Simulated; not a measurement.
## Formation energy of EuIrGe3

Computed with an electronic-structure code (plane waves, PAW, 500 eV cutoff): r²SCAN, scalar-relativistic, collinear spin, Γ-centred 10×10×10 mesh, 0.05 eV Gaussian smearing; PAW files: the program's generated set soft_2.

The chain of runs began from a structure of the Materials Project database, expanded in volume; all values here are this work's own. Such entries can be computed or ordered models and not known phases.

Symmetry: I4mm, No. 107, tetragonal system. Conventional cell: a = 4.426 Å, b = 4.426 Å, c = 10.049 Å, α = 90.00°, β = 90.00°, γ = 90.00°. Around Eu (site symmetry 4mm) lie 12 Ge at 3.24 to 3.41 Å and 5 Ir at 3.48 to 3.49 Å. Ge (site symmetry 2mm) has 2 Ir at 2.45 Å and 2 Ge at 2.72 Å as nearest neighbours. Ge (site symmetry 4mm) is surrounded by 1 Ir at 2.38 Å and 4 Ge at 2.72 Å. Ir (site symmetry 4mm) is surrounded by 5 Ge at 2.38 to 2.45 Å. (Neighbours are counted to 15 % beyond the shortest distance.)

The elements were computed in their standard states with the same datasets, cutoff and functional. The compound's run is ferromagnetic, with site spin moments Eu 6.74 μB. Absolute energies hang on the potentials; compare differences alone.

Energy of the relaxed cell (5 atoms, smearing extrapolated to zero): -33640.854 eV. Elements, in eV/atom: Eu -8780.168, Ge -4302.907, Ir -11948.725.

Question: What is the formation energy?

Answer: [-33640.854 − (1 × -8780.168 + 3 × -4302.907 + 1 × -11948.725)] / 5 = -0.65 eV/atom, or -63 kJ per mole of atoms.

The value is for 0 K, without zero-point energy. A negative value shows stability against the elements alone, not against other compounds or structures.

Without a U the 4f levels of Eu lie too near the Fermi level, so their share of the states there, and what hangs on it, is overstated. These numbers lack spin–orbit coupling. The run wasn't fully tested for a lower electronic state. Site moments are of spin, integrated over atomic spheres. Only parallel moments were tried, so the real magnetic order may be another.

The run behind this (5 atoms in its input, 2 SCF iterations) took 4.8 min on 4 threads of Arm Neoverse V1, with a peak memory of 2.4 GiB. Launch command: `dft run input.yaml --threads 4 --pin off --max-ram 7168MiB --backend cpu --events-out ev --progress --plain --runs-dir out`. The host was shared, so the time is rough. The program was a development build.
